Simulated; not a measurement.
An input (plane waves, PAW) for TlNi₂S₂ that has something wrong with it:

```yaml
crystal:
  lattice:
    - [-1.9057182295, 1.9057182295, 6.4567375302]
    - [1.9057182295, -1.9057182295, 6.4567375302]
    - [1.9057182295, 1.9057182295, -6.4567375302]
  atoms:
    - { symbol: Tl, position: [0.0, 0.0, 0.0] }
    - { symbol: Ni, position: [0.75, 0.25, 0.5], spin: 2.0 }
    - { symbol: Ni, position: [0.25, 0.75, 0.5], spin: 2.0 }
    - { symbol: S, position: [0.3422004147, 0.3422004147, 0.0] }
    - { symbol: S, position: [0.6577995853, 0.6577995853, 0.0] }
basis:
  ecutwfc: 420
  ecutrho_ratio: 4
kpoints:
  mp_grid: { grid: [10, 10, 10] }
hamiltonian:
  xc: pbe
scf:
  occupations: { method: gaussian, width: 0.05 }
  max_iter: 5
output:
  forces: true
  stress: true
magnetization:
  spin_polarized: true
```

Launched as:
```sh
dft run input.yaml --threads 4 --pin off --max-ram 7168MiB --backend cpu --events-out ev --progress --plain --runs-dir out
```

Q: What is wrong with it?

A: Too few SCF iterations. Against the sound input: scf.max_iter: 5.

What the program printed:

SCF trace (energy estimate counted from the last row):
| iteration | ΔE (eV) | density residual (eV) | M (μB) |
| --- | --- | --- | --- |
| 1 | 2.900 | 1.14e0 | 2.320 |
| 2 | 2.156 | 9.07e-1 | 1.746 |
| 3 | 0.558 | 4.70e-1 | 1.052 |
| 4 | 0.109 | 4.43e-1 | 0.597 |
| 5 | 0.000 | 4.10e-2 | 0.227 |

```
Error: did not converge after 5 iterations: dr2 = 4.10e-2 (threshold 1.00e-7), under the density mixer `msr1`, which `scf.mixing.algorithm: auto` chose by the deck's other keys (type `scf.mixing.algorithm: msr1` to keep it); raise `scf.max_iter`, which need not help a stalled SCF, or adjust the mixing (`scf.mixing`) or, under a smearing, its width (`scf.occupations.width`, in either direction: another width is another result); this SCF holds its density and magnetisation to the symmetry operations that it keeps, and cannot end on a state that breaks one of them: if the state sought breaks one, re-run with `crystal.symmetry.detect: false`, without `crystal.symmetry.time_reversal: true`, on a non-collinear deck whose state breaks time reversal, with `crystal.symmetry.time_reversal: false` beside it (there exact exchange or a DFT+U term alone can polarise the run; a magnetic state wants starting …
```

The run ended without convergence. It ran for 7.7 s on 4 threads of Arm Neoverse V2, with other jobs on the host, peak memory 0.75 GiB. The run before the change (PBE, 420 eV, 10×10×10 mesh) gave:

| run | P (GPa) | gap on the mesh (eV) | cell moment (μB) | largest force component (eV/Å) |
| --- | --- | --- | --- | --- |
| sound | 0.0 | metal | 0.00 | 0.001 |

The two runs also differ in their start: the sound one had the moments 0.00, 0.05, 0.05, 0.00, 0.00 μB typed, and went on from the state of an earlier run.

The chain of runs began from a cell as deposited in COD, expanded in volume.
